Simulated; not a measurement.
# CaVO3: which magnetic state is lowest?

All numbers below come from DFT PBE, scalar-relativistic, plane waves, PAW.

```yaml
crystal:
  lattice:
    - [3.83041, 0.00000, 0.00000]
    - [0.00000, 3.83041, 0.00000]
    - [0.00000, 0.00000, 3.83041]
  atoms:
    - { symbol: Ca, position: [0.00000, 0.00000, 0.00000] }
    - { symbol: V, position: [0.50000, 0.50000, 0.50000] }
    - { symbol: O, position: [0.50000, 0.50000, 0.00000] }
    - { symbol: O, position: [0.50000, 0.00000, 0.50000] }
    - { symbol: O, position: [0.00000, 0.50000, 0.50000] }
```

```
plane-wave cutoff                               : 420 eV
Γ-centred k-mesh                                : 10×10×10
occupation rule                                 : Gaussian smearing, 0.1 eV
list of starting moments (μB, in atom order)    : 0 2 0 0 0
check for lower electronic states after the SCF : off
```

Each order was relaxed in cell and atoms. A propagation vector, in units of the reciprocal vectors, doubles the cell, which takes an equally dense mesh. No Hubbard U is used, and semilocal functionals often make open-shell oxides metallic. Site moments are spin moments in atom-centred spheres that scale with the neighbour distance. The states are those that the runs reached from these starts; a lower one can exist.

Question: Order the starts by the energy of the state that they reach, lowest first.
A. no spin
B. antiferromagnetic, doubled cell, propagation vector (0, 0, 1/2)
C. ferromagnetic

Answer: C (0.00 meV/atom), B (0.94 meV/atom), A (1.66 meV/atom).

| start | ends | energy above lowest (meV/atom) | site moments (μB) | gap on mesh (eV) | volume (Å³/atom) |
| --- | --- | --- | --- | --- | --- |
| no spin | non-magnetic | 1.66 | none over 0.05 | metal | 10.96 |
| ferromagnetic | ferromagnetic | 0.00 | V +0.24 | metal | 10.97 |
| antiferromagnetic, doubled cell, propagation vector (0, 0, 1/2) | antiferromagnetic | 0.94 | V +0.22, V -0.22 | metal | 10.97 |

Symmetry holds off the tilts and polar distortions that many cubic perovskites undergo.

Cost: 3 runs of about 6.5 core-minutes in all, on Arm Neoverse V1 (shared hosts).